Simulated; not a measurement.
# FeP: a series of runs, part 2 of 2

Runs on FeP, each read by itself: gap and moments.

DFT, PAW plane waves, pbe. The steps go on from the part before.

### 4 A run

Input file input.yaml:

```yaml
crystal:
  lattice:
    - [5.187, 0.0, 0.0]
    - [0.0, 3.093, 0.0]
    - [0.0, 0.0, 5.793]
  atoms:
    - { symbol: Fe, position: [0.995, 0.75, 0.2], spin: 4.0 }
    - { symbol: Fe, position: [0.005, 0.25, 0.8], spin: -4.0 }
    - { symbol: Fe, position: [0.505, 0.25, 0.7], spin: 4.0 }
    - { symbol: Fe, position: [0.495, 0.75, 0.3], spin: -4.0 }
    - { symbol: P, position: [0.81, 0.75, 0.57] }
    - { symbol: P, position: [0.19, 0.25, 0.43] }
    - { symbol: P, position: [0.69, 0.25, 0.07] }
    - { symbol: P, position: [0.31, 0.75, 0.93] }
  symmetry: { tolerance: 0.0003 }
hamiltonian:
  xc: pbe
  pseudopotentials: { kind: paw, paw: { folder: soft_1 } }
basis:
  ecutwfc: 420
magnetization:
  spin_polarized: true
scf:
  occupations: { method: fermi_dirac, width: 0.05 }
kpoints:
  mp_grid: { grid: [5, 7, 4], shift: [0, 0, 0] }
output:
  forces: true
  stress: true
  eigenvalues: true
```

Run with:

```console
dft run input.yaml --threads 2 --pin off --max-ram 5632MiB --backend cpu --events-out ev --progress --plain --runs-dir out
```

What it wrote (excerpt; [...] marks lines left out):

```text
Warning: RAYON_NUM_THREADS=2 ignored (pool sized by the plan → 2); use --threads N
[...]
Pseudopotentials: kind: paw
Pseudopotential: Fe, paw, valence charge 16, recommended cutoff 420 eV (normal), <dir>
Pseudopotential: P, paw, valence charge 5, recommended cutoff 420 eV (normal), <dir>
Functional definition: PBE
[...]
Crystal: 8 atoms, lattice volume = 92.939 Å³
Basis set: ecut = 420 eV, 1817 PW (Γ), exchange–correlation on 72×48×80 points (8 copies of the dense FFT grid, shifted against one another)
Bands: 60, of which v1, the nominal top of the filled ones, is band 42 counted from 1 (41 counted from 0)
Symmetry: 4 space group operations
Space group: Pmn21 (ITA 31), of the structure as read, at distance tolerance 1.4e-3 Å
Magnetic group: BNS 62.445 (UNI 543), of the structure as read, at distance tolerance 1.4e-3 Å
k-points: 36 of 140 (time reversal used)
[...]
Starting moments: Σ|m| = 16 μB on 4 of 8 sites
[...]
Spin contamination: 0.9703 ħ² per cell (⟨S²⟩ above its minimum at these occupations)
[...]
Free energy (F): -20949.661844 eV
[...]
E sigma→0 (E₀):  -20949.654772 eV
Entropy (-TS):   -0.014145 eV (-1.768 meV/atom)
Fermi energy:    16.153692 eV
[...]
--- Forces (eV/Å), atoms counted from 1 ---
  atom   1  Fe     0.19007401     0.00000000     0.18226188
  atom   2  Fe    -0.19007400     0.00000000    -0.18226315
  atom   3  Fe    -0.19007401     0.00000000     0.18226188
  atom   4  Fe     0.19007400     0.00000000    -0.18226315
  atom   5  P     -0.10874198     0.00000000    -0.15824020
  atom   6  P      0.10874326     0.00000000     0.15824102
  atom   7  P      0.10874198     0.00000000    -0.15824020
  atom   8  P     -0.10874326     0.00000000     0.15824102
[...]
--- Stress (GPa, compression-positive) ---
       -4.790616       0.000000       0.000000
        0.000000      -4.673393       0.000000
        0.000000       0.000000      -5.474292
  P = ⅓ Tr σ = -4.9794 GPa (-49.794 kbar)
--- Band table (eV; the first three rows and the last of 72) ---
[...]
```

It took 42 s on 2 threads of Intel Xeon Platinum 8259CL at 2.50GHz (Skylake/Cascade Lake), shared host; peak memory 0.58 GiB.

### 5 A run

Edit input.yaml of step 4 so:

```diff
@@ -8,4 +8,4 @@
     - { symbol: Fe, position: [0.005, 0.25, 0.8], spin: -4.0 }
-    - { symbol: Fe, position: [0.505, 0.25, 0.7], spin: 4.0 }
-    - { symbol: Fe, position: [0.495, 0.75, 0.3], spin: -4.0 }
+    - { symbol: Fe, position: [0.505, 0.25, 0.7], spin: -4.0 }
+    - { symbol: Fe, position: [0.495, 0.75, 0.3], spin: 4.0 }
     - { symbol: P, position: [0.81, 0.75, 0.57] }
```

Run with:

```console
dft run input.yaml --threads 2 --pin off --max-ram 5632MiB --backend cpu --events-out ev --progress --plain --runs-dir out
```

What it wrote (excerpt; [...] marks lines left out):

```text
Warning: RAYON_NUM_THREADS=2 ignored (pool sized by the plan → 2); use --threads N
[...]
[... 4 set-up lines as earlier in the session ...]
[...]
Crystal: 8 atoms, lattice volume = 92.939 Å³
Basis set: ecut = 420 eV, 1817 PW (Γ), exchange–correlation on 72×48×80 points (8 copies of the dense FFT grid, shifted against one another)
Bands: 60, of which v1, the nominal top of the filled ones, is band 42 counted from 1 (41 counted from 0)
[... 1 set-up line as earlier in the session ...]
Space group: Pmc21 (ITA 26), of the structure as read, at distance tolerance 1.4e-3 Å
Magnetic group: BNS 62.443 (UNI 541), of the structure as read, at distance tolerance 1.4e-3 Å
k-points: 36 of 140 (time reversal used)
[...]
Starting moments: Σ|m| = 16 μB on 4 of 8 sites
[...]
Spin contamination: 0.9133 ħ² per cell (⟨S²⟩ above its minimum at these occupations)
[...]
Free energy (F): -20949.650137 eV
[...]
E sigma→0 (E₀):  -20949.642433 eV
Entropy (-TS):   -0.015407 eV (-1.926 meV/atom)
Fermi energy:    16.114182 eV
[...]
--- Forces (eV/Å), atoms counted from 1 ---
  atom   1  Fe     0.18126031     0.00000000     0.14076927
  atom   2  Fe    -0.18125879     0.00000000    -0.14075713
  atom   3  Fe    -0.18125879     0.00000000     0.14075713
  atom   4  Fe     0.18126031     0.00000000    -0.14076927
  atom   5  P     -0.11139582     0.00000000    -0.15341657
  atom   6  P      0.11138979     0.00000000     0.15339470
  atom   7  P      0.11138979     0.00000000    -0.15339470
  atom   8  P     -0.11139582     0.00000000     0.15341657
[...]
--- Stress (GPa, compression-positive) ---
       -4.833658       0.000000       0.000000
        0.000000      -4.991861       0.000000
        0.000000       0.000000      -6.235843
  P = ⅓ Tr σ = -5.3538 GPa (-53.538 kbar)
--- Band table (eV; the first three rows and the last of 72) ---
[...]
```

Run time: 38 s. Hardware: 2 threads of Intel Xeon Platinum 8259CL at 2.50GHz (Skylake/Cascade Lake), shared host; peak memory 0.61 GiB.

### 6 A run

Edit input.yaml of step 5 so:

```diff
@@ -7,5 +7,5 @@
     - { symbol: Fe, position: [0.995, 0.75, 0.2], spin: 4.0 }
-    - { symbol: Fe, position: [0.005, 0.25, 0.8], spin: -4.0 }
-    - { symbol: Fe, position: [0.505, 0.25, 0.7], spin: -4.0 }
-    - { symbol: Fe, position: [0.495, 0.75, 0.3], spin: 4.0 }
+    - { symbol: Fe, position: [0.005, 0.25, 0.8], spin: 4.0 }
+    - { symbol: Fe, position: [0.505, 0.25, 0.7], spin: 4.0 }
+    - { symbol: Fe, position: [0.495, 0.75, 0.3], spin: -4.0 }
     - { symbol: P, position: [0.81, 0.75, 0.57] }
```

Run with:

```console
dft run input.yaml --threads 2 --pin off --max-ram 5632MiB --backend cpu --events-out ev --progress --plain --runs-dir out
```

What it wrote (excerpt; [...] marks lines left out):

```text
Warning: RAYON_NUM_THREADS=2 ignored (pool sized by the plan → 2); use --threads N
[...]
[... 4 set-up lines as earlier in the session ...]
[...]
Crystal: 8 atoms, lattice volume = 92.939 Å³
Basis set: ecut = 420 eV, 1817 PW (Γ), exchange–correlation on 72×48×80 points (8 copies of the dense FFT grid, shifted against one another)
Bands: 60, of which v1, the nominal top of the filled ones, is band 42 counted from 1 (41 counted from 0)
Symmetry: 2 space group operations
Space group: Pm (ITA 6), of the structure as read, at distance tolerance 1.4e-3 Å
Magnetic group: BNS 6.18 (UNI 25), of the structure as read, at distance tolerance 1.4e-3 Å
k-points: 44 of 140 (time reversal used)
[...]
Starting moments: Σ|m| = 16 μB on 4 of 8 sites
[...]
WARN: an SCF from antiferromagnetic starting moments (4.00, -4.00, 4.00, -4.00, 0.00, 0.00, 0.00, 0.00 Bohr magnetons, atom by atom) was not made, by what the run has read of turns of its moments that order reads lower: the deck asks for what bars it, or types moments that do [...]
SCF converged after 16 iterations
Magnetization: 0.8484 μB (42.4242 up, 41.5758 down)
Absolute magnetization: 2.6490 μB (∫|ρ↑−ρ↓|, with the PAW one-centre terms)
Spin contamination: 0.5106 ħ² per cell (⟨S²⟩ above its minimum at these occupations)
[...]
Free energy (F): -20949.631028 eV
[...]
E sigma→0 (E₀):  -20949.620456 eV
Entropy (-TS):   -0.021143 eV (-2.643 meV/atom)
Fermi energy:    16.185490 eV
[...]
--- Forces (eV/Å), atoms counted from 1 ---
  atom   1  Fe     0.18416985     0.00000000     0.11277273
  atom   2  Fe    -0.18451985     0.00000000    -0.10614531
  atom   3  Fe    -0.19322638     0.00000000     0.18473123
  atom   4  Fe     0.19381025     0.00000000    -0.17796486
  atom   5  P     -0.13513275     0.00000000    -0.15538675
  atom   6  P      0.12825331     0.00000000     0.18883810
  atom   7  P      0.08454972     0.00000000    -0.17508086
  atom   8  P     -0.07788602     0.00000000     0.12822459
[...]
--- Stress (GPa, compression-positive) ---
       -5.191059       0.000000       0.061194
        0.000000      -4.734701       0.000000
        0.061195       0.000000      -6.089666
  P = ⅓ Tr σ = -5.3385 GPa (-53.385 kbar)
--- Band table (eV; the first three rows and the last of 88) ---
[...]
```

Caution: the run may have ended on a state that is not the lowest.

Wall time 53 s (2 threads of Intel Xeon Platinum 8259CL at 2.50GHz (Skylake/Cascade Lake), shared host); peak memory 0.66 GiB.

### 7 The runs at a glance

The summary covers parts 1 to 2.

| step | level | volume (Å³/atom) | pressure (GPa) | largest spin moment (μB) | time |
| --- | --- | --- | --- | --- | --- |
| 2 | DFT, PAW plane waves, pbe | 11.617 | -5.7 | 0.44 | 27 s |
| 3 | DFT, PAW plane waves, pbe | 11.617 | -5.2 | 0.61 | 31 s |
| 4 | DFT, PAW plane waves, pbe | 11.617 | -5.0 | 0.72 | 42 s |
| 5 | DFT, PAW plane waves, pbe | 11.617 | -5.4 | 0.60 | 38 s |
| 6 | DFT, PAW plane waves, pbe | 11.617 | -5.3 | 0.73 | 53 s |

Each row holds for the state that its run reached, which need not be the ground state, so the rows aren't joined into a trend here.
